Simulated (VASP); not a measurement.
# Ca: molecular dynamics with a monitored distance, by stops when the distance exceeds

Ca, Fm-3m (no. 225), 8 atoms in the cell. PBE, molecular dynamics; PAW potentials Ca_pv (PBE set).

| Stops when the distance exceeds (Å) | Largest distance met (Å) | Steps run | Mean temperature (K) |
|---|---|---|---|
| 4.189 | 3.952 | 80 | 784 |
| 6.323 | 3.952 | 80 | 784 |

Limits: 160 fs of 8 atoms are too short for converged averages; the distance is that to the nearest periodic copy, which so small a cell caps.

## Input of the first row

INCAR:
```
SYSTEM = Ca
GGA = PE ; PREC = Normal
ENCUT = 200 ; EDIFF = 1E-5
NELMIN = 4 ; NELM = 60
ALGO = Fast ; LREAL = Auto
LASPH = .True. ; ISMEAR = -1
SIGMA = 0.05 ; ISYM = 0
LWAVE = .False. ; LCHARG = .False.
IBRION = 0 ; NSW = 80
POTIM = 2.0 ; TEBEG = 1000
TEEND = 1000 ; ISIF = 2
MDALGO = 1 ; ANDERSEN_PROB = 0.05
RANDOM_SEED = 272896 0 0 ; VALUE_MAX = 4.189
VALUE_MIN = 1.976 ; KPAR = 2
```

KPOINTS:
```
k-points
0
Monkhorst-Pack
  2 2 2
```

ICONST:
```
R 1 2 7
```

POSCAR:
```
Ca
1.0
    0.0000000000      5.5884000000      5.5884000000
    5.5884000000      0.0000000000      5.5884000000
    5.5884000000      5.5884000000      0.0000000000
Ca
8
Direct
    0.0000000000      0.0000000000      0.0000000000
    0.0000000000      0.0000000000      0.5000000000
    0.0000000000      0.5000000000      0.0000000000
    0.0000000000      0.5000000000      0.5000000000
    0.5000000000      0.0000000000      0.0000000000
    0.5000000000      0.0000000000      0.5000000000
    0.5000000000      0.5000000000      0.0000000000
    0.5000000000      0.5000000000      0.5000000000
```

Commands:
```
cat potpaw_PBE.64/Ca_pv/POTCAR > POTCAR
mpirun -np 2 vasp_std > vasp.out
```

Changes of the last row against the first:
```
- VALUE_MAX = 4.189
+ VALUE_MAX = 6.323
```

VASP 6.6.1 took 501 s on 2 cores (Intel Xeon 6975P-C (Granite Rapids)), a shared host.
